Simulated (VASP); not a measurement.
Set up this calculation in VASP 6.6.1, as an ASE script.

* Task: band structure
* Functional: vdW-DF-cx
* Potentials or basis: VASP PAW PBE potentials, release 64 (In_d, K_sv, Na_pv, F)
* Cutoff: 520 eV
* k mesh: 5 × 5 × 5
* Occupations: gaussian, width 0.01 eV
* Spin: no spin polarisation
* Further INCAR settings: ALGO = Normal; EDIFF = 1.00e-07; ISYM = 0

The structure of K2NaInF6 lies in POSCAR:

```
K2NaInF6
1.0
    0.0000000000      4.3657920000      4.3657920000
    4.3657920000      0.0000000000      4.3657920000
    4.3657920000      4.3657920000      0.0000000000
In K Na F
1 2 1 6
Direct
    0.0000000000      0.0000000000      0.0000000000
    0.2500000000      0.2500000000      0.2500000000
    0.7500000000      0.7500000000      0.7500000000
    0.5000000000      0.5000000000      0.5000000000
    0.7594840000      0.7594840000      0.2405160000
    0.7594840000      0.2405160000      0.7594840000
    0.2405160000      0.7594840000      0.2405160000
    0.2405160000      0.7594840000      0.7594840000
    0.2405160000      0.2405160000      0.7594840000
    0.7594840000      0.2405160000      0.2405160000
```

The cell comes from a database or a generator and needn't be the stable form of this composition.

One way to write it, as run:

run.py

```python
from ase.calculators.vasp import Vasp
from ase.dft.bandgap import bandgap
from ase.io import read

atoms = read('POSCAR')
calc = Vasp(
    directory='calc',
    xc='vdw-df-cx',
    pp='PBE',
    setups='materialsproject',
    prec='Accurate',
    encut=520,
    ediff=1e-07,
    ismear=0,
    sigma=0.01,
    lreal=False,
    lasph=True,
    nelm=60,
    algo='Normal',
    isif=2,
    lwave=False,
    lcharg=True,
    kpts=[5, 5, 5],
    gamma=True,
)
atoms.calc = calc

print('energy (eV):', atoms.get_potential_energy())
print('free energy (eV):', atoms.get_potential_energy(force_consistent=True))
efermi = calc.get_fermi_level()
print('Fermi level (eV):', efermi)
path = atoms.cell.bandpath(npoints=60, eps=1e-4)
print('path:', path.path)
calc.set(kpts=path.kpts, reciprocal=True, icharg=11, isym=0, lcharg=False)
calc.calculate(atoms)
print('gap on the path (eV):', bandgap(calc, efermi=efermi)[0])
print('direct gap on the path (eV):', bandgap(calc, efermi=efermi, direct=True)[0])
```

Potentials or basis: VASP PAW PBE potentials, release 64 (In_d, K_sv, Na_pv, F).

Run with:

```sh
$ python run.py
```

It gave:

```yaml
Band_gap_along_the_path: 5.35 eV, direct
```

Caveat: the log is that of the step along the path at fixed density, whose energy, stress, charges and moments have no meaning; spin-orbit coupling is left out, which moves the levels of the heavy elements.

It took 7.4 min on 1 thread of Intel(R) Xeon(R) Platinum 8559C (Emerald Rapids), on a shared host, peak memory 1.1 GiB.
